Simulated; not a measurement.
Crystal: TiAs.

```
CELL_PARAMETERS angstrom
3.68019 0.00000 0.00000
-1.84009 3.18714 0.00000
0.00000 0.00000 6.02367
ATOMIC_POSITIONS crystal
As 0.33333 0.66667 0.25000
As 0.66667 0.33333 0.75000
Ti 0.00000 0.00000 0.00000
Ti 0.00000 0.00000 0.50000
```

The cell is a database's computed one.

Base run:

- Program: an electronic-structure code
- Functional: r2SCAN
- Potentials or basis: built-in PAW
- Cutoff: 500 eV (not typed: the program's choice for these potentials)
- k mesh: 8 × 8 × 5
- Occupations: fermi-dirac, width 0.05 eV
- Spin: no spin polarisation
- Hubbard terms: Ti d U = 8 eV

Its results: band gap on the k mesh none (metal or under the smearing width); pressure 15.4 GPa.

Q: After a change of settings the same cell gave: band gap on the k mesh none (metal or under the smearing width); pressure 3.7 GPa. Which change was it?
A. hubbard terms from Ti d U = 8 eV to none; hubbard projectors from ortho-atomic (the default) to none
B. hubbard terms from Ti d U = 8 eV to Ti d U = 4 eV
C. hubbard terms from Ti d U = 8 eV to Ti d U = 3 eV

A: C.

Caveats: U without spin polarisation on a metal has little footing; the PAW data sets come from PBE, with cores solved anew for the run's functional, which leaves a small shift of forces and pressure; the U is typed as a test and isn't derived for this compound; the density of states is complete only up to the lowest level of the last band computed.

Run times: 8 timed runs behind this (inputs of 4 atoms) took 5.6 to 7 s of wall time each (median 6.7 s), on 2 threads of Intel Xeon 6975P-C (Granite Rapids). Launch command: `dft run input.yaml --threads 2 --pin off --max-ram 5632MiB --backend cpu --events-out ev --progress --plain --runs-dir out`. The hosts were shared, and the program was a development build.
